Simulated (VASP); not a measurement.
Write the native input for VASP 6.6.1 that does the following.

```yaml
Task: single point
Functional: PBE
Potentials_or_basis: VASP PAW PBE potentials, release 64 (Mg, F)
Cutoff: 520 eV
k_mesh: 4 × 4 × 4
Occupations: fermi-dirac, width 0.02 eV
Spin: no spin polarisation
Dipole_correction: no
Further_INCAR_settings: ALGO = Normal; EDIFF = 1e-06; NBANDS = 44
```

The structure of MgF2 lies in POSCAR:

```
MgF2
1.0
    4.7615000000      0.0000000000      0.0000000000
    0.0000000000      4.7615000000      0.0000000000
    0.0000000000      0.0000000000      4.7615000000
Mg F
4 8
Direct
    0.0000000000      0.0000000000      0.0000000000
    0.5000000000      0.0000000000      0.5000000000
    0.5000000000      0.5000000000      0.0000000000
    0.0000000000      0.5000000000      0.5000000000
    0.3451000000      0.3451000000      0.3451000000
    0.1549000000      0.6549000000      0.8451000000
    0.8451000000      0.1549000000      0.6549000000
    0.6549000000      0.8451000000      0.1549000000
    0.6549000000      0.6549000000      0.6549000000
    0.8451000000      0.3451000000      0.1549000000
    0.1549000000      0.8451000000      0.3451000000
    0.3451000000      0.1549000000      0.8451000000
```

The cell isn't the ideal one: ions relaxed at fixed cell.

These files were run (other wordings do the same):

INCAR

```
PREC     = Accurate       # precision mode
ENCUT    = 520            # plane-wave cutoff, eV
EDIFF    = 1E-6           # SCF threshold, eV
ISMEAR   = -1             # smearing method
SIGMA    = 0.02           # smearing width, eV
LREAL    = F              # projectors in reciprocal space
LASPH    = T              # aspherical terms in the spheres
NELM     = 100            # most SCF steps
ALGO     = Normal         # electronic algorithm
ISIF     = 2              # what is computed and relaxed
LWAVE    = F              # write WAVECAR
LCHARG   = F              # write CHGCAR
GGA      = PE             # functional
NBANDS   = 44             # bands
```

KPOINTS

```
regular mesh
0
Gamma
  4 4 4
```

Potentials or basis: VASP PAW PBE potentials, release 64 (Mg, F).

Launch:

```bash
$ cat potpaw_PBE.64/Mg/POTCAR potpaw_PBE.64/F/POTCAR > POTCAR
$ mpirun -np 1 vasp_std > vasp.out
```

Results of the run:

The pressure is 20.9 GPa and the largest force is 0.014 eV/Å. The band gap on the k mesh is 7.89 eV, direct.

Caveat: so large a pressure means that the cell lies far from this level's equilibrium, or that cutoff or potentials fall short.

It took 27 s on 1 thread of Intel(R) Xeon(R) 6975P-C (Granite Rapids), on a shared host, peak memory 0.21 GiB.
